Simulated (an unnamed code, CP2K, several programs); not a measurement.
What each method gives for MgScAlO4 (R3m)

MgScAlO4 (R3m) from a database structure, relaxed with r2SCAN in the unnamed code, was computed with several methods. It is trigonal, R3m (No. 160); conventional cell a = 3.240 Å, c = 24.817 Å, 10.75 Å³ an atom. Around Mg lie 4 O at 1.95–1.98 Å; around Sc lie 6 O at 2.13 Å; around Al lie 5 O at 1.85–1.87 Å; around O lie 3 Al at 1.87 Å; around O lie 1 Al at 1.86 Å and 3 Mg at 1.95 Å; around O lie 1 Mg at 1.98 Å and 3 Sc at 2.13 Å; around O lie 1 Al at 1.85 Å and 3 Sc at 2.13 Å. (Simulation; spin polarisation is off.)

```cif
data_structure
_symmetry_space_group_name_H-M 'R3m:H'
_symmetry_Int_Tables_number 160
_cell_length_a 3.2404
_cell_length_b 3.2404
_cell_length_c 24.8174
_cell_angle_alpha 90.000
_cell_angle_beta 90.000
_cell_angle_gamma 120.000
_cell_volume 225.67
loop_
_atom_site_label
_atom_site_type_symbol
_atom_site_symmetry_multiplicity
_atom_site_Wyckoff_symbol
_atom_site_fract_x
_atom_site_fract_y
_atom_site_fract_z
_atom_site_occupancy
Mg1 Mg 3 a 0.66667 0.33333 0.11636 1
Sc1 Sc 3 a 0.66667 0.33333 0.32888 1
Al1 Al 3 a 0.00000 0.00000 0.21316 1
O1 O 3 a 0.66667 0.33333 0.21232 1
O2 O 3 a 0.00000 0.00000 0.13804 1
O3 O 3 a 0.66667 0.33333 0.03666 1
O4 O 3 a 0.00000 0.00000 0.28760 1
```

Gaps and times are for a single point on this cell; volume and bulk modulus come from each method's own relaxation or energy curve at fixed shape, which is too stiff where a cell has free coordinates or axes. Times are rough, from shared hosts (Intel Xeon 6975P-C), and each method has its own mesh and cell size. A double dagger marks a value from a curve with shape and coordinates held. Gaps from k meshes are read at a limited set of points (mesh, symmetry points, PBE's band edges), so each method's own least gap may be somewhat smaller. Minimal bases can be far off for gaps. d marks a direct gap, i an indirect one (no mark: not told apart), a dash a value that wasn't computed or didn't pass its checks.

```
                          method              kind  gap (eV)  own volume (Å³/atom)  bulk modulus (GPa)  atoms computed  processor time
light PBE (260 eV, its own mesh)  light plane-wave    4.36 i                     –                   –               7           1.7 s
                             PBE         semilocal    4.42 i                 11.04                168‡               7            14 s
                          r2SCAN         semilocal    5.07 i                 10.75                186‡               7            30 s
                  PBE/SZV (CP2K)       small basis    3.69 i                     –                   –               7               –
                 PBE/DZVP (CP2K)       small basis    4.40 i                     –                   –               7               –
```

Against r2SCAN (5.07 eV) the nearest gap at the points sampled is that of PBE (-0.66 eV) and the farthest that of PBE/SZV (CP2K) (-1.38 eV). r2SCAN is only a yardstick of convenience: semilocal gaps usually lie below measured ones, which GLLB-SC and hybrids aim to mend.

Runs without a result: GLLB-SC (GPAW) (single point).
